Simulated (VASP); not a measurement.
# Li₂O, infrared activities and static dielectric tensor: which settings are enough?

Li₂O, Fm-3m (no. 225), 3 atoms in the cell. PBEsol, infrared activities and static dielectric tensor; PAW potentials O, Li_sv (PBE set). VASP 6.6.1.

Wanted: optical frequencies within 3 cm⁻¹; high-frequency dielectric tensor within 1 %; static dielectric tensor within 3 %; Born charges within 0.03 e.

Geometry: relaxed with this functional.

POSCAR:
```
Li2O
1.0
    0.0000000000      2.2936561387      2.2936561387
    2.2936561387      0.0000000000      2.2936561387
    2.2936561387      2.2936561387      0.0000000000
O Li
1 2
Direct
    0.0000000000      0.0000000000      0.0000000000
    0.2500000000      0.2500000000      0.2500000000
    0.7500000000      0.7500000000      0.7500000000
```

The series start from k mesh: 10x10x10; Plane-wave cutoff (eV): 650; SCF threshold (eV): 1e-8; Precision mode: Accurate; Method: perturbation theory (IBRION 8, LEPSILON); Projectors in real space: False. Each series keeps the choices made before it, and each single choice may use up half of a tolerance.

## k mesh

| k mesh | Optical frequencies, largest deviation (cm⁻¹) | High-frequency dielectric tensor, largest deviation against the largest value | Static dielectric tensor, largest deviation against the largest value | Born charges, largest deviation (e) | Time (s) |
|---|---|---|---|---|---|
| 4x4x4 | 4.4 | 1.9 % | 1.4 % | 0.018 | 34 |
| 6x6x6 | 2.2 | 0.095 % | 0.26 % | 0.001 | 37 |
| 8x8x8 | 1.2 | 0.004 % | 0.21 % | 0.000 | 70 |
| 10x10x10 | 1.8 | 0 % | 0.083 % | 0.000 | 93 |
| 12x12x12 | 2.5 | 0 % | 0.025 % | 0.000 | 129 |
| 14x14x14 (reference) | 0.0 | 0 % | 0 % | 0.000 | 164 |

Chosen: 14x14x14; the next looser run already misses, so convergence isn't shown beyond this value.

## Plane-wave cutoff (eV)

| Plane-wave cutoff (eV) | Optical frequencies, largest deviation (cm⁻¹) | High-frequency dielectric tensor, largest deviation against the largest value | Static dielectric tensor, largest deviation against the largest value | Born charges, largest deviation (e) | Time (s) |
|---|---|---|---|---|---|
| 400 | 37.2 | 1.1 % | 11 % | 0.026 | 75 |
| 500 | 2.0 | 0.092 % | 0.68 % | 0.001 | 93 |
| 580 | 2.3 | 0.035 % | 0.64 % | 0.001 | 185 |
| 650 | 4.3 | 0.031 % | 0.97 % | 0.001 | 164 |
| 750 | 2.5 | 0.014 % | 0.27 % | 0.000 | 277 |
| 900 (reference) | 0.0 | 0 % | 0 % | 0.000 | 204 |

Chosen: 900; the next looser run already misses, so convergence isn't shown beyond this value.

## SCF threshold (eV)

| SCF threshold (eV) | Optical frequencies, largest deviation (cm⁻¹) | High-frequency dielectric tensor, largest deviation against the largest value | Static dielectric tensor, largest deviation against the largest value | Born charges, largest deviation (e) | Time (s) |
|---|---|---|---|---|---|
| 1e-5 | 1.0 | 0.0024 % | 0.33 % | 0.001 | 127 |
| 1e-6 | 1.3 | 0.00068 % | 0.24 % | 0.000 | 148 |
| 1e-7 | 1.2 | 0.0011 % | 0.17 % | 0.000 | 178 |
| 1e-8 (reference) | 0.0 | 0 % | 0 % | 0.000 | 204 |

Chosen: 1e-5, the loosest value from which every tighter one stays within half of the tolerance.

## Precision mode

| Precision mode | Optical frequencies, largest deviation (cm⁻¹) | High-frequency dielectric tensor, largest deviation against the largest value | Static dielectric tensor, largest deviation against the largest value | Born charges, largest deviation (e) | Time (s) |
|---|---|---|---|---|---|
| Accurate | 0.0 | 0 % | 0 % | 0.000 | 127 |
| Normal | 2.0 | 0.0003 % | 0.082 % | 0.000 | 66 |
| Single | 1.1 | 0.0042 % | 0.48 % | 0.000 | 94 |

Chosen: Accurate; no other choice that stays within half of the tolerance saves 30 % of the time.

## Method

| Method | Optical frequencies, largest deviation (cm⁻¹) | High-frequency dielectric tensor, largest deviation against the largest value | Static dielectric tensor, largest deviation against the largest value | Born charges, largest deviation (e) | Time (s) |
|---|---|---|---|---|---|
| perturbation theory (IBRION 8, LEPSILON) | 0.0 | 0 % | 0 % | 0.000 | 127 |
| IBRION 6 with LEPSILON | 1.6 | 0 % | 0.8 % | 0.000 | 79 |
| IBRION 8, LEPSILON, LPEAD | 2.9 | 0.0048 % | 0.74 % | 0.000 | 90 |

Chosen: perturbation theory (IBRION 8, LEPSILON).

## Projectors in real space

| Projectors in real space | Optical frequencies, largest deviation (cm⁻¹) | High-frequency dielectric tensor, largest deviation against the largest value | Static dielectric tensor, largest deviation against the largest value | Born charges, largest deviation (e) | Time (s) |
|---|---|---|---|---|---|
| False | 0.0 | 0 % | 0 % | 0.000 | 127 |
| Auto | 441.2 | 0.0087 % | 27 % | 0.004 | 165 |

Chosen: False.

## All choices together

| Input | Optical frequencies, largest deviation (cm⁻¹) | High-frequency dielectric tensor, largest deviation against the largest value | Static dielectric tensor, largest deviation against the largest value | Born charges, largest deviation (e) | Time (s) |
|---|---|---|---|---|---|
| program defaults, KSPACING-like mesh of 0.5 per A (naive) | 4.1 | 0.33 % | 0.82 % | 0.000 | 8.5 |
| chosen settings | 1.0 | 0.0024 % | 0.33 % | 0.001 | 127 |
| reference settings throughout | 0.0 | 0 % | 0 % | 0.000 | 204 |

The chosen settings stay within the tolerance of the reference run, but the reference itself isn't shown to be converged in: k mesh, Plane-wave cutoff (eV).

Values of the reference run: Optical frequencies: 448.730, 448.730, 448.730, 535.570, 535.570, 535.570 cm⁻¹; High-frequency dielectric tensor: 2.958, 0.000, 0.000, 0.000, 2.958, 0.000, 0.000, 0.000, 2.958; Static dielectric tensor: 7.328, 0.000, 0.000, 0.000, 7.328, 0.000, 0.000, 0.000, 7.328.

## The input

INCAR:
```
  PREC = Accurate
  ENCUT = 900
  EDIFF = 1E-5
  ISMEAR = 0
  SIGMA = 0.02
  LREAL = False
  LASPH = True
  ALGO = Normal
  NELM = 120
  LWAVE = False
  LCHARG = False
  GGA = PS
  IBRION = 8
  NSW = 1
  LEPSILON = True
  KPAR = 4
```

KPOINTS:
```
Automatic mesh
0
Gamma
  14 14 14
  0 0 0
```

Commands:
```
cat potpaw_PBE.64/O/POTCAR potpaw_PBE.64/Li_sv/POTCAR > POTCAR
mpirun -np 4 vasp_std > vasp.out
```

The chosen input took VASP 6.6.1 127 s on 4 cores (Intel Xeon 6975P-C (Granite Rapids)), a shared host.

## An input that fails: wide smearing on an insulator

It runs to its end, but against the starting run it is off by 4.1 cm⁻¹ in the optical frequencies, 2.6 % in the high-frequency dielectric tensor, 1.4 % in the static dielectric tensor, 0.053 e in the born charges.

Changed tags against the starting input:
```
- ISMEAR = 0
- SIGMA = 0.02
+ ISMEAR = -1
+ SIGMA = 1.0
```
